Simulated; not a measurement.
# What a change of settings does: HfTeSe

First run: DFT, r2SCAN, all-electron PAW with datasets made for the crystal, scalar-relativistic.

Command: `dft run input.yaml --threads 1 --pin off --max-ram 3072MiB --backend cpu --events-out ev --progress --plain --runs-dir out` It took 90 s on 1 thread of Intel(R) Xeon(R) Platinum 8488C (Sapphire Rapids) (shared host), peak memory 1.6 GiB.

```yaml
crystal:
  lattice:
    - [3.8840129109, 0.0, 0.0]
    - [-1.9420064554, 3.3636538495, 0.0]
    - [0.0, 0.0, 6.76957965]
  atoms:
    - { symbol: Hf, position: [0.0, 0.0, 0.98176568] }
    - { symbol: Te, position: [0.6666666667, 0.3333333333, 0.250715] }
    - { symbol: Se, position: [0.3333333333, 0.6666666667, 0.76751931] }
kpoints:
  mp_grid: { grid: [9, 9, 5] }
scf:
  occupations: { method: fermi_dirac, width: 0.05 }
hamiltonian:
  xc: r2scan
  pseudopotentials: { kind: all_electron, datasets: crystal }
output:
  forces: true
  stress: true
  eigenvalues: true
  efg: { contact_densities: true }
```

The cell is Materials Project entry mp-1224271, used as a structure alone.

This run: the undistorted cell.

It converges in 12 SCF iterations at a pressure of 0.38 GPa, largest force 0.067 eV/Å.

The input is then changed:

```diff
   pseudopotentials: { kind: all_electron, datasets: crystal }
+  dispersion: d3bj
 output:
```

Task: Predict the outcome of the changed run.

Result: It converges in 12 SCF iterations at a pressure of -0.60 GPa, largest force 0.072 eV/Å. Results part of its log:
```
Warning: the engine holds no damping parameters fitted to this dispersion correction and functional, so the run takes those fitted to r2scan beside the three-body term, which d3bj leaves out (hamiltonian.dispersion, under Limitations)
SCF 1 converged in 12 iterations: F = -661345.629882 eV  dr2 = 2.71e-9
  Residual-converged pass: ⟨swp⟩=3.9  Hψ=2685  notcnv=0  max |occ|·‖R‖ = 6.3e-6 eV (tolerance 6.5e-6 eV)  dr2=2.64e-9  dr2_τ=9.88e-11  dr2_onsite=1.68e-8  max |Δocc| = 1.4e-10
  greatest PAW one-centre occupation: 1.003 electrons in one spin orbital (limit 2), on the Te atom at site 1 (counted from 0), in its partial waves of l = 2
SCF converged after 12 iterations
Free energy (F): -661345.629882 eV
Harris-Foulkes:  -661345.629882 eV  (|F-HF|=2.56e-9)
Internal energy: -661345.628032 eV  (E = F + TS)
E sigma→0 (E₀):  -661345.628957 eV
Entropy (-TS):   -0.001849 eV (-0.616 meV/atom)
Past the cutoff: the bands carry plane waves up to 2.50 times it, of which those up to 1.5 times it add -0.000927 eV an atom, each by itself; the spheres take 0.000563 eV an atom off the energy for waves past 2.50 times it
Past the cutoffs: a stress includes 0.0008 GPa for waves and charges beyond them, in addition to the slope of what the spheres take
[... lines left out ...]
--- PAW observables at the nuclei: V_zz in 10²¹ V/m², potentials from the cell's mean, atoms counted from 1 ---
  atom   1  Hf V_zz =    -5.388770   η = 0.0000   by run symmetry: allowed
            electrostatic potential = -14173.285637 V   contact ρ = 7510256.395190 e/Å³
  atom   2  Te V_zz =    -6.477461   η = 0.0000   by run symmetry: allowed
            electrostatic potential = -8648.865351 V   contact ρ = 1466072.987717 e/Å³
  atom   3  Se V_zz =    +0.058871   η = 0.0000   by run symmetry: allowed
            electrostatic potential = -4712.623215 V   contact ρ = 262544.387119 e/Å³
--- Band table (eV; the first three rows and the last of 50) ---
  k-point 0: bands = ["-53.8359", "-37.3785", "-37.3785", "-37.3709", "-37.3695", "-37.3695", "-25.9792", "-25.9792", "-25.9568", "-25.9568", "-25.9456", "-21.7902", "-21.7561", "-21.7561", "-3.0737", "-2.3029", "-2.2826", "-2.2825", "-2.2825", "-2.2770", "-2.2770", "-2.2650", "-0.5836", "5.7622", "7.9079", "7.9079", "10.3443", "11.1890", "11.1890", "12.1753", "12.1753"]
  k-point 1: bands = ["-53.8359", "-37.3785", "-37.3785", "-37.3709", "-37.3695", "-37.3695", "-25.9792", "-25.9792", "-25.9568", "-25.9568", "-25.9456", "-21.7902", "-21.7561", "-21.7561", "-3.0568", "-2.3028", "-2.2826", "-2.2825", "-2.2825", "-2.2770", "-2.2770", "-2.2614", "-0.6405", "6.0102", "7.9150", "7.9150", "9.7492", "11.1541", "11.1541", "12.1704", "12.1704"]
  k-point 2: bands = ["-53.8359", "-37.3785", "-37.3785", "-37.3709", "-37.3695", "-37.3695", "-25.9792", "-25.9792", "-25.9568", "-25.9568", "-25.9456", "-21.7903", "-21.7561", "-21.7561", "-3.0286", "-2.3026", "-2.2826", "-2.2825", "-2.2825", "-2.2770", "-2.2770", "-2.2549", "-0.7320", "6.5483", "7.9266", "7.9266", "8.8221", "11.0991", "11.0991", "12.1621", "12.1621"]
  k-point 49: bands = ["-53.8333", "-37.3785", "-37.3781", "-37.3706", "-37.3693", "-37.3693", "-25.9777", "-25.9758", "-25.9581", "-25.9566", "-25.9417", "-21.8239", "-21.8205", "-21.7616", "-2.4603", "-2.2969", "-2.2963", "-2.2859", "-2.2821", "-2.2813", "-2.2762", "-2.0418", "0.3898", "6.5060", "6.6474", "7.0032", "8.1426", "8.5466", "8.7580", "12.8858", "13.2442"]
```
